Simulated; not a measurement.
A relaxation computed with an electronic-structure code, from input to last step.

```yaml
crystal:
  lattice:
    - [2.4699988104, 0.0, 0.0]
    - [-1.2349994052, 2.1390817171, 0.0]
    - [0.0, 0.0, 6.79]
  atoms:
    - { symbol: C, position: [0.0, 0.0, 0.0] }
    - { symbol: C, position: [0.0, 0.0, 0.5] }
    - { symbol: C, position: [0.3333333333, 0.6666666667, 0.005] }
    - { symbol: C, position: [0.6666666667, 0.3333333333, 0.505] }
basis:
  ecutwfc: 420
kpoints:
  mp_grid: { grid: [21, 21, 6] }
hamiltonian:
  xc: pbe
  dispersion: d3bj
scf:
  occupations: { method: gaussian, width: 0.1 }
output:
  forces: true
  stress: true
  eigenvalues: true
  write_density: true
  write_potential: true
  elf: true
  volumetric_format: npy
relax:
  adjacent_minimum: "off"
  f_tol: 0.005
  max_steps: 80
  cell: { stress_tol: 0.05 }
```

```bash
dft run input.yaml --threads 1 --pin off --max-ram 2560MiB --backend cpu --events-out ev --progress --plain --runs-dir out
```

The calculation used DFT PBE+D3(BJ), scalar-relativistic, plane waves, PAW.

Of 7 frames 6 are shown, positions in Å and forces in eV/Å; the SCF threshold varies from step to step. Steps run on the plane waves of an earlier cell, with a Pulay correction in the pressure. The basis is chosen afresh for the last frame, the zero of the energies, and at times for earlier ones too; energy and pressure step there, also at an unchanged geometry.

```xyz
4
Lattice="2.4700 0.0000 0.0000 -1.2350 2.1391 0.0000 0.0000 0.0000 6.7900" Properties=species:S:1:pos:R:3:forces:R:3 pbc="T T T" step=1 free_energy_over_end_meV_per_atom=5.17 pressure_GPa=-1.87
C     0.0000    0.0000    0.0000    0.0000    0.0000    0.5686
C     0.0000    0.0000    3.3950    0.0000    0.0000    0.5686
C     0.0000    1.4261    0.0340    0.0000    0.0000   -0.5687
C     1.2350    0.7130    3.4289    0.0000    0.0000   -0.5687
4
Lattice="2.4679 0.0000 0.0000 -1.2340 2.1373 0.0000 0.0000 0.0000 6.7487" Properties=species:S:1:pos:R:3:forces:R:3 pbc="T T T" step=2 free_energy_over_end_meV_per_atom=0.32 pressure_GPa=-1.02
C     0.0000    0.0000    0.0221    0.0000    0.0000   -0.1744
C     0.0000    0.0000    3.3964    0.0000    0.0000   -0.1744
C     0.0000    1.4249    0.0117    0.0000    0.0000    0.1744
C     1.2340    0.7124    3.3860    0.0000    0.0000    0.1744
4
Lattice="2.4663 0.0000 0.0000 -1.2332 2.1359 0.0000 0.0000 0.0000 6.7400" Properties=species:S:1:pos:R:3:forces:R:3 pbc="T T T" step=3 free_energy_over_end_meV_per_atom=-0.30 pressure_GPa=-0.42
C     0.0000    0.0000    0.0170    0.0000    0.0000   -0.0039
C     0.0000    0.0000    3.3870    0.0000    0.0000   -0.0039
C     0.0000    1.4239    0.0167    0.0000    0.0000    0.0039
C     1.2332    0.7120    3.3867    0.0000    0.0000    0.0039
4
Lattice="2.4651 0.0000 0.0000 -1.2326 2.1349 0.0000 0.0000 0.0000 6.7427" Properties=species:S:1:pos:R:3:forces:R:3 pbc="T T T" step=4 free_energy_over_end_meV_per_atom=-0.33 pressure_GPa=0.00
C     0.0000    0.0000    0.0169    0.0000    0.0000    0.0000
C     0.0000    0.0000    3.3882    0.0000    0.0000    0.0000
C     0.0000    1.4232    0.0169    0.0000    0.0000    0.0000
C     1.2326    0.7116    3.3882    0.0000    0.0000    0.0000
4
Lattice="2.4651 0.0000 0.0000 -1.2326 2.1349 0.0000 0.0000 0.0000 6.7427" Properties=species:S:1:pos:R:3:forces:R:3 pbc="T T T" step=5 free_energy_over_end_meV_per_atom=0.00 pressure_GPa=-0.06
C     0.0000    0.0000    0.0169    0.0000    0.0000    0.0000
C     0.0000    0.0000    3.3882    0.0000    0.0000    0.0000
C     0.0000    1.4232    0.0169    0.0000    0.0000    0.0000
C     1.2326    0.7116    3.3882    0.0000    0.0000    0.0000
4
Lattice="2.4650 0.0000 0.0000 -1.2325 2.1347 0.0000 0.0000 0.0000 6.7405" Properties=species:S:1:pos:R:3:forces:R:3 pbc="T T T" step=7 free_energy_over_end_meV_per_atom=0.00 pressure_GPa=0.00
C     0.0000    0.0000    0.0169    0.0000    0.0000    0.0000
C     0.0000    0.0000    3.3871    0.0000    0.0000    0.0000
C     0.0000    1.4231    0.0169    0.0000    0.0000    0.0000
C     1.2325    0.7116    3.3871    0.0000    0.0000    0.0000
```

Time: 53 s on 1 thread of Arm Neoverse V2 (shared host), peak memory 0.38 GiB.